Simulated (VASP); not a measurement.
The system is ZrSe3.

```
Zr Se
1.0
     5.41090    0.00000    0.00000
     0.00000    3.74880    0.00000
    -1.22942    0.00000    9.36363
Zr Se
2 6
Cartesian
  0.7356 0.9372 6.1425
  3.4459 2.8116 3.2211
  3.4420 0.9372 5.1875
  0.7395 2.8116 4.1762
  2.2535 0.9372 1.6293
  1.9280 2.8116 7.7344
  4.5971 0.9372 1.5825
  -0.4156 2.8116 7.7812
```

| Quantity | Value |
| --- | --- |
| Program | VASP 6.6.1 |
| Task | relaxation of cell and atoms |
| Functional | PBE |
| Potentials or basis | VASP PAW PBE potentials, release 64 (Zr_sv, Se) |
| Cutoff | 600 eV |
| k mesh | 6 × 8 × 4 |
| Occupations | gaussian, width 0.03 eV |
| Spin | no spin polarisation |

At the start: pressure 3.2 GPa; volume 23.74 Å³/atom.

Q: Where does the relaxation end?

A: Over 45 steps the energy falls by 15.0 meV/atom and the volume is 26.31 Å³/atom (+10.8 %); space group P2_1/m (No. 11, to 0.05 Å).

The path:
```
step  energy change (eV)  largest force (eV/Å)  pressure (GPa)  volume (Å³)
   1              0.0000                0.4594            3.21       189.94
   3             -0.0670                0.2026            0.16       195.79
   5             -0.0747                0.1162           -0.02       197.31
   7             -0.0845                0.1835            0.21       198.69
   9             -0.0936                0.1506           -0.46       201.76
  11             -0.1007                0.1005           -0.16       202.34
  13             -0.1024                0.1309            0.08       202.79
  15             -0.1110                0.0773            0.17       204.25
  17             -0.1166                0.0994           -0.23       208.62
  19             -0.1179                0.0439           -0.01       208.45
  21             -0.1184                0.0187            0.02       208.69
  23             -0.1184                0.0194            0.03       208.76
  25             -0.1186                0.0304           -0.05       209.20
  27             -0.1187                0.0254            0.02       209.22
  29             -0.1190                0.0208            0.01       209.47
  31             -0.1190                0.0318           -0.01       209.58
  33             -0.1194                0.0162            0.00       209.82
  35             -0.1195                0.0263           -0.01       210.03
  37             -0.1196                0.0176            0.05       210.06
  39             -0.1197                0.0163           -0.01       210.53
  41             -0.1197                0.0121           -0.01       210.41
  43             -0.1197                0.0116            0.02       210.38
  45             -0.1197                0.0071            0.00       210.47
```

Final structure:
```xyz
8
Lattice="5.4857 0.0000 -0.0081 0.0000 3.7817 0.0000 -1.2624 0.0000 10.1474" Properties=species:S:1:pos:R:3 pbc="T T T"
Zr    0.7429    0.9454    6.5555
Zr    3.4804    2.8363    3.5838
Se    3.4839    0.9454    5.5833
Se    0.7394    2.8363    4.5560
Se    2.2910    0.9454    1.9528
Se    1.9322    2.8363    8.1864
Se    4.6687    0.9454    1.9551
Se   -0.4455    2.8363    8.1842
```

Caveat: this functional lacks dispersion, which binds the layers, so the pressure and a relaxed spacing across them are unreliable; the volume moved by +11 % from the deposited cell, more than functionals usually miss.

The PBE cell relaxation behind this (8 atoms in its input) took 29 min of wall time on 4 MPI ranks of Intel Xeon 6975P-C (Granite Rapids). Command: `mpirun -np 4 vasp_std > vasp.out`. The host was shared with other jobs, which can slow a run.
